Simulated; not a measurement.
# MnCuO2 (C2/m): the held moment from field and pressure

The source of the geometry is a structure from COD that may be a prediction; atoms and cell stay fixed.

Functional, mesh and filling: LDA, 11×11×5 k mesh, Fermi–Dirac smearing of 0.05 eV. PAW means the program on its default frozen-core files. Site moments are integrated in spheres about the atoms.

The run was typed so:

```yaml
crystal:
  lattice:
    - [2.765, -1.442, 0.0]
    - [2.765, 1.442, 0.0]
    - [-1.4867050749, 0.0, 5.7075486875]
  atoms:
    - { symbol: Mn, position: [0.0, 0.0, 0.0], spin: 4.0 }
    - { symbol: Cu, position: [0.5, 0.5, 0.5] }
    - { symbol: O, position: [0.416, 0.416, 0.143] }
    - { symbol: O, position: [0.584, 0.584, 0.857] }
magnetization:
  spin_polarized: true
kpoints:
  mp_grid: { grid: [11, 11, 5] }
scf:
  occupations: { method: fermi_dirac, width: 0.05 }
  lower_state_search: "off"
hamiltonian:
  xc: lda
  pseudopotentials: { kind: paw }
output:
  forces: true
  stress: true
  eigenvalues: true
  populations: true
  dos: { projected: true, de: 0.1, e_range: [-8, 5] }
  write_density: true
  write_potential: true
  elf: true
  volumetric_format: npy
```

Command: `dft run input.yaml --threads 2 --pin off --max-ram 6144MiB --backend cpu --events-out ev --progress --plain --runs-dir out`

The free run ends with 3.58 μB per cell. Further runs hold the cell's moment M by two Fermi levels; B is half their difference over μB, positive where the field raises M. Some of them:

```tsv
M (μB/cell)	B (T)	ΔF over the free run (meV/cell)	pressure (GPa)
1.18	-4427	414.4	-4.7
3.22	-1728	22.0	4.1
3.94	4924	38.9	8.7
```

Q: Another run of the series gave B (T) = 21108, ΔF over the free run (meV/cell) = 583.6, pressure (GPa) = 11.3. Which moment was held?
A. 4.48
B. 2.40
C. 5.37

A: A. M (μB/cell) = 4.48.

Q: Another run of the series gave B (T) = -2234, ΔF over the free run (meV/cell) = 121.8, pressure (GPa) = -0.7. Which moment was held?
A. 5.37
B. 4.48
C. 2.40

A: C. M (μB/cell) = 2.40.

The whole series:

```tsv
M (μB/cell)	B (T)	ΔF over the free run (meV/cell)	pressure (GPa)
1.18	-4427	414.4	-4.7
2.40	-2234	121.8	-0.7
3.22	-1728	22.0	4.1
3.94	4924	38.9	8.7
4.48	21108	583.6	11.3
5.37	30136	1901.9	15.8
```

The PAW files were made with PBE; the program remakes their cores once for the run's functional and then keeps them frozen. The runs typed with the search for lower states off end where their start leads. The magnetic state is the one that this cell and start allow. It needn't be the compound's measured order, which may need a larger cell or be absent.

Timing: 7 timed runs behind this (inputs of 4 atoms) needed 11 to 16 s of wall time each (median 13 s), on 2 threads of Intel Xeon 6975P-C (Granite Rapids). The hosts were shared, and the program was a development build.
